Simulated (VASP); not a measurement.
CrTe:

```xyz
4
Lattice="3.9810 0.0000 0.0000 -1.9905 3.4476 0.0000 0.0000 0.0000 6.2110" Properties=species:S:1:pos:R:3 pbc="T T T"
Cr    0.0000    0.0000    0.0000
Cr    0.0000    0.0000    3.1055
Te    0.0000    2.2984    1.5527
Te    1.9905    1.1492    4.6582
```

Base run:

- Program: VASP 6.6.1
- Functional: PBEsol
- Potentials or basis: VASP PAW PBE potentials, release 64 (Cr_pv, Te)
- Cutoff: 520 eV
- k mesh: 7 × 7 × 4
- Occupations: gaussian, width 0.05 eV
- Spin: collinear spin, ferromagnetic start
- Starting moments: [3.0, 3.0, 0.0, 0.0] μB
- Hubbard terms: Cr d U = 3.5 eV

Its results: band gap on the k mesh none (metal or under the smearing width); pressure 7.9 GPa; net moment 8.00 μB per cell; site moments Cr +3.91; Te -0.19 μB.

The run is repeated on the same cell with these changes: spin from collinear spin, ferromagnetic start to collinear spin, antiferromagnetic start; moments at the start from [3.0, 3.0, 0.0, 0.0] to [3.0, -3.0, 0.0, 0.0]. What comes out?

Band gap on the k mesh none (metal or under the smearing width); pressure 6.2 GPa; net moment 0.00 μB per cell; site moments Cr +3.81, -3.81; Te +0.00 μB.

Caveats: the PAW data sets were made with another functional, which shifts forces and pressure a little; the U is typed as a test and isn't derived for this compound.

Cost: of two timed runs behind this (PBEsol+U single point; inputs of 4 atoms), the shorter needed 77 s of wall time and the longer 84 s, on one MPI rank of Intel Xeon Platinum 8488C (Sapphire Rapids). Launch command: `mpirun -np 1 vasp_std > vasp.out`. The hosts were shared with other jobs.
